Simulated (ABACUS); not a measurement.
Crystal: MgBr2.

```
Br Mg
1.0
     3.81000    0.00000    0.00000
    -1.90500    3.29956    0.00000
     0.00000    0.00000    6.26000
Br Mg
2 1
Direct
  0.66667 0.33333 0.75000
  0.33333 0.66667 0.25000
  0.00000 0.00000 0.00000
```

```yaml
Program: ABACUS 3.10.1
Task: single point
Functional: PBEsol
Potentials_or_basis: PseudoDojo NC SR 0.4.1 PBEsol standard
Cutoff: 1143 eV
Density_cutoff: 4572 eV
Basis: plane waves
k_mesh: 8 × 8 × 5
Occupations: fermi-dirac, width 0.05 eV
Spin: no spin polarisation
```

On this cell: pressure -0.9 GPa; largest force 0.400 eV/Å; band gap on the k mesh 4.12 eV, direct.

The same run follows on a disturbed copy (atoms moved at random, drawn with an rms of 0.05 Å):

```xyz
3
Lattice="3.8100 0.0000 0.0000 -1.9050 3.2996 0.0000 0.0000 0.0000 6.2600" Properties=species:S:1:pos:R:3 pbc="T T T"
Br    1.8743    1.0754    4.7097
Br   -0.0300    2.1912    1.6100
Mg   -0.0066    0.0231   -0.0236
```

What changes?

The energy moves by +8.6 meV/atom; pressure -1.1 GPa; largest force 0.652 eV/Å; band gap on the k mesh 4.02 eV, direct.

Forces on the atoms (eV/Å):
```
Br   0.044  0.079  0.295
Br   0.021  0.028 -0.652
Mg  -0.065 -0.107  0.356
```

Stress tensor (GPa, compression positive):
```
-0.68  0.04 -0.07
 0.04 -0.78 -0.13
-0.07 -0.13 -1.98
```

Caveats: an odd mesh through Γ misses points on the zone boundary, where band edges often lie; the cell's inner coordinates are idealised or old, which leaves forces on the atoms; this functional lacks dispersion, which binds the layers, so the pressure and a relaxed spacing across them are unreliable (some runs).

Of two timed runs behind this (PBEsol single point; inputs of 3 atoms), the shorter needed 67 s of wall time and the longer 4.1 min, on 4 MPI ranks of Intel Xeon at 2.5 GHz (Skylake/Cascade Lake). Launch command: `OMP_NUM_THREADS=1 mpirun -np 4 abacus > log`. The hosts were shared, so the times are rough.
